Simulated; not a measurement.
# Point defect: Be on a Ga site in GaAs

The calculation used DFT PBEsol, scalar-relativistic, plane waves, PAW. Settings: 420 eV cutoff, 3×3×3 k-mesh, Gaussian smearing of 0.02 eV, collinear spin in charge 0 alone.

Host crystal, relaxed:

```yaml
crystal:
  lattice:
    - [0.00000, 2.82898, 2.82898]
    - [2.82898, 0.00000, 2.82898]
    - [2.82898, 2.82898, 0.00000]
  atoms:
    - { symbol: Ga, position: [0.00000, 0.00000, 0.00000] }
    - { symbol: As, position: [0.75000, 0.75000, 0.75000] }
```

Supercell of 32 atoms, rows in host cell vectors: -1 -1 3; -1 -1 -1; 3 -1 -1. Atoms relax at the host's cell from a start displaced at random by 0.06 Å near the defect, so other minima may exist. The cell is small, so energies carry finite-size errors of tenths of an eV. The host's Kohn–Sham gap is 0.43 eV.

Starting moments were lost in some runs.

Defect: Be on a Ga site at (0.000, 0.000, 0.000) of the host cell, charge -1.

(1) Give the relaxed supercell.

Answers

(1)
```
Be Ga As
1.0
     5.65795    5.65795   -5.65795
    -5.65795   -5.65795   -5.65795
    -5.65795    5.65795    5.65795
Be Ga As
1 15 16
Direct
  0.24951 0.99934 0.74885
  0.49887 0.75494 0.74899
  0.74961 0.49939 0.74893
  0.74963 0.99940 0.24894
  0.00517 0.99948 0.99820
  0.24968 0.75499 0.99822
  0.49430 0.49324 0.99362
  0.74332 0.24400 0.99354
  0.00509 0.24867 0.74900
  0.49884 0.99948 0.50450
  0.75597 0.75038 0.49991
  0.00055 0.75036 0.25528
  0.24961 0.49939 0.24894
  0.49424 0.24405 0.24273
  0.00053 0.50574 0.49985
  0.24968 0.24869 0.50461
  0.24969 0.99949 0.98194
  0.49846 0.74777 0.99780
  0.75022 0.50000 0.00067
  0.74915 0.99949 0.50015
  0.00086 0.99953 0.24854
  0.24969 0.75060 0.24851
  0.50136 0.50003 0.24957
  0.75019 0.25112 0.24954
  0.99791 0.24826 0.99780
  0.48256 0.99945 0.74900
  0.74919 0.75062 0.74905
  0.01665 0.76645 0.51598
  0.24969 0.49895 0.50015
  0.49844 0.24827 0.49729
  0.00084 0.49900 0.74903
  0.24968 0.23245 0.74911
```
Around the defect: 4 As at 2.28 Å. The run ended with a moment of 0.00 μB (no spin polarisation).

Cost: 3 runs of about 91 core-minutes in all, on Intel Xeon Processor @ 2.70GHz (shared hosts).